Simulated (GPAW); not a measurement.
# WO3 (Pm-3m) in GPAW: notebook, part 2 of 2

GPAW 26.7.0. The steps go on from the part before.

**3. Dielectric tensor, PBEsol**

Contents of run.py:

```python
import numpy as np
from ase import Atoms
from ase.dft.bandgap import bandgap
from ase.io import write
from gpaw import GPAW, PW, setup_paths
from gpaw.response.df import DielectricFunction

setup_paths.insert(0, '.')

atoms = Atoms(['W', 'O', 'O', 'O'],
              cell=[[3.80620475, 0.0, 0.0],
                    [0.0, 3.80620475, 0.0],
                    [0.0, 0.0, 3.80620475]],
              scaled_positions=[[0.0, 0.0, 0.0],
                                [0.5, 0.0, 0.0],
                                [0.0, 0.5, 0.0],
                                [0.0, 0.0, 0.5]],
              pbc=True)

calc = GPAW(mode=PW(600),
            xc='PBEsol',
            kpts={'size': (6, 6, 6), 'gamma': True},
            occupations={'name': 'fermi-dirac', 'width': 0.001},
            nbands=30,
            convergence={'density': 1e-06},
            maxiter=150,
            txt='gpaw.txt')
atoms.calc = calc
energy = atoms.get_potential_energy()
calc.write('gs.gpw')
write('result.traj', atoms)
print(f'Energy: {energy:.6f} eV')
print('Fermi level:', round(calc.get_fermi_level(), 4), 'eV')
print(f'Gap: {bandgap(calc)[0]:.4f} eV, direct: {bandgap(calc, direct=True)[0]:.4f} eV')

for size in [(11, 11, 11), (16, 16, 16)]:
    name = 'x'.join(str(n) for n in size)
    dense = calc.fixed_density(kpts={'size': size, 'gamma': True},
                               nbands=62, convergence={'bands': 56, 'eigenstates': 1e-7},
                               update_fermi_level=True, txt=f'dense-{name}.txt')
    dense.write(f'{name}.gpw', mode='all')
    df = DielectricFunction(f'{name}.gpw', frequencies=np.array([0.0]), hilbert=False, eta=0.001,
                            ecut=80, nbands=56, intraband=False, txt=f'df-{name}.txt')
    for xc in ['RPA', 'LR0.2', 'LR0.1']:
        for direction in ['x', 'y', 'z', [0, 1, 1], [1, 0, 1], [1, 1, 0]]:
            e0, e = df.get_macroscopic_dielectric_constant(xc=xc, direction=direction)
            print(f'{name} {xc} {direction}: {e0:.4f} without, {e:.4f} with local fields')
```

Potentials or basis: PAW data sets generated in the run's folder for this functional, pw.

Started as:

```sh
> gpaw-setup -f PBEsol O W
> OMP_NUM_THREADS=1 python run.py
```

gpaw.txt:

```text
__  _  _
 | _ |_)|_||  |
 |__||  | ||/\| - 26.7.0

Input parameters:
  mode=PW(ecut=600.0),
  convergence={'density': 1e-06},
  kpts=MonkhorstPack(size=(6, 6, 6), gamma=True),
  maxiter=150,
  nbands=30,
  occupations=Occupations(name='fermi-dirac', width=0.001),
  xc=XC(name='PBEsol')

Diagonalizing LCAO Hamiltonian
Converting LCAO to pw mode
   .--------.
  /|        |
 * |        |
 | |        |
 | |        |
 O .--------.
 |O        /
 W---O----*

Atoms  # Å, Bohr magnetons
|   | symbol |        x |        y |        z |    initial magnetic moments |
|---|--------|----------|----------|----------|-----------------------------|
| 0 |      W | 0.000000 | 0.000000 | 0.000000 | ( 0.0000,  0.0000,  0.0000) |
| 1 |      O | 1.903102 | 0.000000 | 0.000000 | ( 0.0000,  0.0000,  0.0000) |
| 2 |      O | 0.000000 | 1.903102 | 0.000000 | ( 0.0000,  0.0000,  0.0000) |
| 3 |      O | 0.000000 | 0.000000 | 1.903102 | ( 0.0000,  0.0000,  0.0000) |

Unit cell  # Å
| periodic |        x |        y |        z |  lengths |    angles |
|----------|----------|----------|----------|----------|-----------|
|      yes | 3.806205 | 0.000000 | 0.000000 | 3.806205 | 90.000000 |
|      yes | 0.000000 | 3.806205 | 0.000000 | 3.806205 | 90.000000 |
|      yes | 0.000000 | 0.000000 | 3.806205 | 3.806205 | 90.000000 |

Number of symmetries: 48
Symmetry operations  # r_c * U_cc + t_c -> r_c
|    | kind |            matrix            |
|----|------|------------------------------|
|  0 |  E   |  1, 0, 0,  0, 1, 0,  0, 0, 1 |
|  1 |  σ   |  1, 0, 0,  0, 1, 0,  0, 0,-1 |
|  2 |  σ   |  1, 0, 0,  0, 0, 1,  0, 1, 0 |
|  3 |  C4  |  1, 0, 0,  0, 0, 1,  0,-1, 0 |
|  4 |  C4  |  1, 0, 0,  0, 0,-1,  0, 1, 0 |
|  5 |  σ   |  1, 0, 0,  0, 0,-1,  0,-1, 0 |
|  6 |  σ   |  1, 0, 0,  0,-1, 0,  0, 0, 1 |
|  7 |  C2  |  1, 0, 0,  0,-1, 0,  0, 0,-1 |
|  8 |  σ   |  0, 1, 0,  1, 0, 0,  0, 0, 1 |
|  9 |  C2  |  0, 1, 0,  1, 0, 0,  0, 0,-1 |
| 10 |  C3  |  0, 1, 0,  0, 0, 1,  1, 0, 0 |
| 11 |  S6  |  0, 1, 0,  0, 0, 1, -1, 0, 0 |
| 12 |  S6  |  0, 1, 0,  0, 0,-1,  1, 0, 0 |
| 13 |  C3  |  0, 1, 0,  0, 0,-1, -1, 0, 0 |
| 14 |  C4  |  0, 1, 0, -1, 0, 0,  0, 0, 1 |
| 15 |  S4  |  0, 1, 0, -1, 0, 0,  0, 0,-1 |
| 16 |  C3  |  0, 0, 1,  1, 0, 0,  0, 1, 0 |
| 17 |  S6  |  0, 0, 1,  1, 0, 0,  0,-1, 0 |
| 18 |  σ   |  0, 0, 1,  0, 1, 0,  1, 0, 0 |
| 19 |  C4  |  0, 0, 1,  0, 1, 0, -1, 0, 0 |
| 20 |  C2  |  0, 0, 1,  0,-1, 0,  1, 0, 0 |
| 21 |  S4  |  0, 0, 1,  0,-1, 0, -1, 0, 0 |
| 22 |  S6  |  0, 0, 1, -1, 0, 0,  0, 1, 0 |
| 23 |  C3  |  0, 0, 1, -1, 0, 0,  0,-1, 0 |
[... 98 lines left out ...]
    name:    Oxygen
    Z:       8.0
    valence: 6
    core:    2
    charge:  0.0  # [|e|]
    compensation charges:
      type: gauss
      rc: 0.21  # [Å]
      lmax: 2
    cutoffs:
      filter: 1.17  # [Å]
      core: 0.83  # [Å]
    projectors
    | kind |    occ | energy [eV] | rcut [Å] |
    |------|--------|-------------|----------|
    |   2s |  2.000 |     -23.808 |    0.688 |
    |   2p |  4.000 |      -8.972 |    0.598 |
    |    s |        |       3.404 |    0.688 |
    |    p |        |      18.239 |    0.598 |
    |    d |        |       0.000 |    0.619 |

    Using partial waves for O as LCAO basis

Reference energy: -444744.671983  # eV

eigensolver:
  PPCG
  Converge bands: occupied
  niter=2

density mixing:
  MSR1-Mixer
  Pratt-step length: 0.05
  Maximum mixing coefficient: 0.75
  Old densities: 10
  SVD Regularization: 0.005
  Good broyden scale: 1.0
  Trust region scale: 1.0
  Backstep threshold: 4.0
  History deletion threshold: 6.0
  Fourier metric: weight=20.0, sigma=0.015

occupation numbers:
  Fermi-Dirac:
    width: 0.0010  # eV

poisson solver:
  ecut: 4800.0  # eV

xc functional:
  name: PBEsol with 2 nearest neighbor stencil

convergence criteria:
- Maximum integral of absolute [dens]ity change: 1e-06 electrons / valence electron
- Maximum [total energy] change in last 3 cyles: 0.0005 eV / valence electron
- Maximum integral of absolute [eigenst]ate change: 4e-08 eV^2 / valence electron
maximum number of iterations: 150

SCF iterations
|iter     | |      energy | eigst |  dens |
|---------|-|-------------|-------|-------|
|iter:   1| |  -43.317404 | -0.08 |       |
|iter:   2| |  -41.383942 | -1.96 | -0.77 |
|iter:   3| |  -37.326890 | -1.02 | -0.83 |
|iter:   4| |  -37.198582 | -2.24 | -1.38 |
|iter:   5| |  -37.158787 | -2.77 | -1.60 |
|iter:   6| |  -37.150608 | -3.93 | -2.11 |
|iter:   7| |  -37.149966c| -4.77 | -2.74 |
|iter:   8| |  -37.149969c| -6.75 | -3.46 |
|iter:   9| |  -37.149965c| -7.02 | -3.76 |
|iter:  10| |  -37.149965c| -7.68c| -4.90 |
|iter:  11| |  -37.149965c| -8.72c| -5.61 |
|iter:  12| |  -37.149965c| -9.48c| -5.84 |
|iter:  13| |  -37.149965c|-10.44c| -7.04c|

Converged in 13 steps
Energy contributions relative to reference atoms: (reference = -444744.671983)

Energy contributions:
  Kinetic:          20.413316
  Coulomb:         -28.638238
  Zero:              0.593135
  External:          0.000000
  Xc:              -29.518178
  Entropy:          -0.000000
  Spinorbit:         0.000000
  ----------------------------
  Free energy:     -37.149965
  Extrapolated:    -37.149965

dipole moment: (-35.733610, -35.733610, -35.733610)  # |e|*Ang

Fermi level: 3.071
Eigenvalues  # (at kpt = [0.000, 0.000, 0.000])
| band index |      eig [eV] | occ [0-2] |
|------------|---------------|-----------|
|          0 |       -71.610 |     2.000 |
|        ... |               |           |
|          8 |        -0.115 |     2.000 |
|          9 |        -0.115 |     2.000 |
|         10 |         1.828 |     2.000 |
|         11 |         1.828 |     2.000 |
|         12 |         1.828 |     2.000 |
|         13 |         1.971 |     2.000 |
[... 8 lines left out ...]
|         22 |        17.261 |     0.000 |
|         23 |        17.279 |     0.000 |
|        ... |               |           |
|         29 |        24.759 |     0.000 |

Gap: 0.529 eV
Transition (v -> c):
  (s=0, k=19, n=15, [0.50, 0.50, 0.50]) -> (s=0, k=0, n=16, [0.00, 0.00, 0.00])
Direct/indirect transitions are different
Direct gap: 1.575 eV
Transition at: (s=0, k=0, n=15, [0.00, 0.00, 0.00])
# Writing to gs.gpw (mode='')
```

Run time: 12 min. Hardware: 1 thread of Arm Neoverse V1, shared host; peak memory 0.83 GiB.

Results:

| Quantity | Value |
| --- | --- |
| Free energy | -37.1500 eV |
| Band gap on the k mesh | 0.53 eV, indirect (least direct gap 1.58 eV) |
| Electronic dielectric tensor (diagonal) | 8.01 |

Electronic dielectric tensor:
```
8.01 0.00 0.00
0.00 8.01 0.00
0.00 0.00 8.01
```

Caveat: the gap is small at this level, which inflates the dielectric constant; the long-wavelength limit can be off by several per cent where d states take part; spin-orbit coupling is left out, which moves the levels of the heavy elements.

**4. G0W0 quasiparticle levels, PBEsol**

Contents of run.py:

```python
import json
import numpy as np
from ase import Atoms
from ase.dft.bandgap import bandgap
from ase.io import write
from gpaw import GPAW, PW, setup_paths
from gpaw.response.g0w0 import G0W0

setup_paths.insert(0, '.')

atoms = Atoms(['W', 'O', 'O', 'O'],
              cell=[[3.80620475, 0.0, 0.0],
                    [0.0, 3.80620475, 0.0],
                    [0.0, 0.0, 3.80620475]],
              scaled_positions=[[0.0, 0.0, 0.0],
                                [0.5, 0.0, 0.0],
                                [0.0, 0.5, 0.0],
                                [0.0, 0.0, 0.5]],
              pbc=True)

calc = GPAW(mode=PW(600),
            xc='PBEsol',
            kpts={'size': (2, 2, 2), 'gamma': True},
            occupations={'name': 'fermi-dirac', 'width': 0.001},
            nbands=30,
            convergence={'density': 1e-06},
            symmetry={'point_group': False},
            maxiter=150,
            txt='gpaw.txt')
atoms.calc = calc
energy = atoms.get_potential_energy()
calc.write('gs.gpw')
write('result.traj', atoms)
print(f'Energy: {energy:.6f} eV')
print('Fermi level:', round(calc.get_fermi_level(), 4), 'eV')
print(f'Gap: {bandgap(calc)[0]:.4f} eV, direct: {bandgap(calc, direct=True)[0]:.4f} eV')

calc.diagonalize_full_hamiltonian(nbands=168)
calc.write('full.gpw', mode='all')

ibz = calc.get_ibz_k_points()
gap, vbm, cbm = bandgap(calc, output=None)
gap, direct, _ = bandgap(calc, direct=True, output=None)
gamma = int(np.abs(ibz).sum(1).argmin())
kpts = sorted({gamma, vbm[1], cbm[1], direct[1]})
gw = G0W0(calc='full.gpw',
          filename='gw',
          ecut=120,
          ecut_extrapolation=True,
          relbands=(-2, 2),
          kpts=kpts,
          integrate_gamma='WS',
          ppa=True)
gw.calculate()
results = {mode: {key: np.asarray(r[key]).tolist() for key in ['f', 'eps', 'vxc', 'exx', 'sigma', 'Z', 'qp', 'sigma_eskn']}
           for mode, r in gw.all_results.items()}
json.dump({'kpts': ibz[kpts].tolist(), 'results': results}, open('gw.json', 'w'))
for mode, r in results.items():
    f, qp = np.array(r['f']), np.array(r['qp'])
    print(mode, 'quasiparticle energies (eV):')
    print(qp.round(3))
    print(mode, 'gap:', round(qp[f < 0.5].min() - qp[f > 0.5].max(), 4), 'eV')
```

Potentials or basis: PAW data sets generated in the run's folder for this functional, pw.

Started as:

```sh
> gpaw-setup -x -f PBEsol O W
> OMP_NUM_THREADS=1 python run.py
```

gpaw.txt:

```text
__  _  _
 | _ |_)|_||  |
 |__||  | ||/\| - 26.7.0

Input parameters:
  mode=PW(ecut=600.0),
  convergence={'density': 1e-06},
  kpts=MonkhorstPack(size=(2, 2, 2), gamma=True),
  maxiter=150,
  nbands=30,
  occupations=Occupations(name='fermi-dirac', width=0.001),
  symmetry=Symmetry(point_group=False),
  xc=XC(name='PBEsol')

Diagonalizing LCAO Hamiltonian
Converting LCAO to pw mode
   .--------.
  /|        |
 * |        |
 | |        |
 | |        |
 O .--------.
 |O        /
 W---O----*

Atoms  # Å, Bohr magnetons
|   | symbol |        x |        y |        z |    initial magnetic moments |
|---|--------|----------|----------|----------|-----------------------------|
| 0 |      W | 0.000000 | 0.000000 | 0.000000 | ( 0.0000,  0.0000,  0.0000) |
| 1 |      O | 1.903102 | 0.000000 | 0.000000 | ( 0.0000,  0.0000,  0.0000) |
| 2 |      O | 0.000000 | 1.903102 | 0.000000 | ( 0.0000,  0.0000,  0.0000) |
| 3 |      O | 0.000000 | 0.000000 | 1.903102 | ( 0.0000,  0.0000,  0.0000) |

Unit cell  # Å
| periodic |        x |        y |        z |  lengths |    angles |
|----------|----------|----------|----------|----------|-----------|
|      yes | 3.806205 | 0.000000 | 0.000000 | 3.806205 | 90.000000 |
|      yes | 0.000000 | 3.806205 | 0.000000 | 3.806205 | 90.000000 |
|      yes | 0.000000 | 0.000000 | 3.806205 | 3.806205 | 90.000000 |

Number of symmetries: 1
[... 143 lines left out ...]
|iter:   9| |  -35.470861 | -3.65 | -1.84 |
|iter:  10| |  -35.458703 | -4.08 | -2.13 |
|iter:  11| |  -35.463306c| -4.72 | -2.73 |
|iter:  12| |  -35.481220 | -4.33 | -2.28 |
|iter:  13| |  -35.472290 | -5.98 | -1.39 |
|iter:  14| |  -35.458711 | -5.52 | -1.40 |
|iter:  15| |  -35.461445c| -4.98 | -1.98 |
|iter:  16| |  -35.466332c| -4.79 | -2.35 |
|iter:  17| |  -35.463425c| -6.81 | -1.40 |
|iter:  18| |  -35.463538c| -7.79c| -1.42 |
[... 22 lines left out ...]
|iter:  41| |  -35.458434c| -6.11 | -1.41 |
|iter:  42| |  -35.458545c| -7.44c| -2.45 |
|iter:  43| |  -35.458590c| -8.43c| -3.14 |
|iter:  44| |  -35.458507c| -8.16c| -2.86 |
|iter:  45| |  -35.458513c| -8.33c| -3.92 |
|iter:  46| |  -35.458502c| -8.21c| -3.83 |
|iter:  47| |  -35.458506c| -8.17c| -3.85 |
|iter:  48| |  -35.458508c| -8.18c| -4.34 |
|iter:  49| |  -35.458508c| -8.60c| -4.19 |
|iter:  50| |  -35.458508c| -9.24c| -4.98 |
|iter:  51| |  -35.458508c| -9.43c| -5.03 |
|iter:  52| |  -35.458508c| -9.21c| -4.97 |
|iter:  53| |  -35.458508c|-10.41c| -5.56 |
|iter:  54| |  -35.458508c|-11.27c| -5.87 |
|iter:  55| |  -35.458508c|-11.36c| -5.81 |
|iter:  56| |  -35.458508c|-11.85c| -6.23c|

Converged in 56 steps
Energy contributions relative to reference atoms: (reference = -444744.671983)

Energy contributions:
  Kinetic:          18.317928
  Coulomb:         -25.027279
  Zero:              0.636008
  External:          0.000000
  Xc:              -29.384968
  Entropy:          -0.000394
  Spinorbit:         0.000000
  ----------------------------
  Free energy:     -35.458705
  Extrapolated:    -35.458508

dipole moment: (-35.722766, -35.722766, -35.722766)  # |e|*Ang

Fermi level: 3.188
Eigenvalues  # (at kpt = [0.000, 0.000, 0.000])
| band index |      eig [eV] | occ [0-2] |
|------------|---------------|-----------|
|          0 |       -72.232 |     2.000 |
|        ... |               |           |
|          8 |        -0.035 |     2.000 |
|          9 |        -0.035 |     2.000 |
|         10 |         1.976 |     2.000 |
|         11 |         1.976 |     2.000 |
|         12 |         1.976 |     2.000 |
|         13 |         2.116 |     2.000 |
[... 8 lines left out ...]
|         22 |        17.110 |     0.000 |
|         23 |        17.303 |     0.000 |
|        ... |               |           |
|         29 |        24.710 |     0.000 |

Gap: 0.005 eV
Transition (v -> c):
  (s=0, k=7, n=15, [0.50, 0.50, 0.50]) -> (s=0, k=0, n=16, [0.00, 0.00, 0.00])
Direct/indirect transitions are different
Direct gap: 1.075 eV
Transition at: (s=0, k=0, n=15, [0.00, 0.00, 0.00])
# Writing to gs.gpw (mode='')

Matrix size: 1856x1856
# Writing to full.gpw (mode='all')
```

stdout:

```text
Energy: -35.458508 eV
Fermi level: 3.1878 eV
Gap: 0.0051 eV, direct: 1.0747 eV
IBZ(<points: 8, symmetries: 1>)
Occupied bands: 19
Calculating eigenvalues:
  k-points: 2
  Bands: 14-17 (inclusive)
HSE06-eigenvalue shifts:
  min: -5.205 eV
  ave: 0.455 eV
  max: 6.573 eV
GW quasiparticle energies (eV):
[[[2.081 2.083 3.589 3.589]
  [3.297 3.294 8.267 8.266]]]
GW gap: 0.2922 eV
```

Run time: 2.8 min. Hardware: 1 thread of Arm Neoverse V2, shared host; peak memory 0.49 GiB.

The run converged, but some of its settings lie outside the range that counts as converged, so its numbers aren't taken as properties of the crystal.

What came out:

| Property | Result |
| --- | --- |
| Free energy | -35.4587 eV |
| Band gap on the k mesh, mean-field level | 0.01 eV, indirect (least direct gap 1.07 eV) |
| Quasiparticle gap | 0.29 eV |
| Least direct quasiparticle gap | 1.51 eV |

Caveat: the k mesh is coarse (spacing up to 0.83 Å⁻¹), so the values aren't converged; the extrapolation in the response cutoff is poor; the quasiparticle gap is taken among the few k points that were corrected; the k mesh is too small for a converged quasiparticle gap; the long-wavelength limit can be off by several per cent where d states take part; spin-orbit coupling is left out, which moves the levels of the heavy elements.
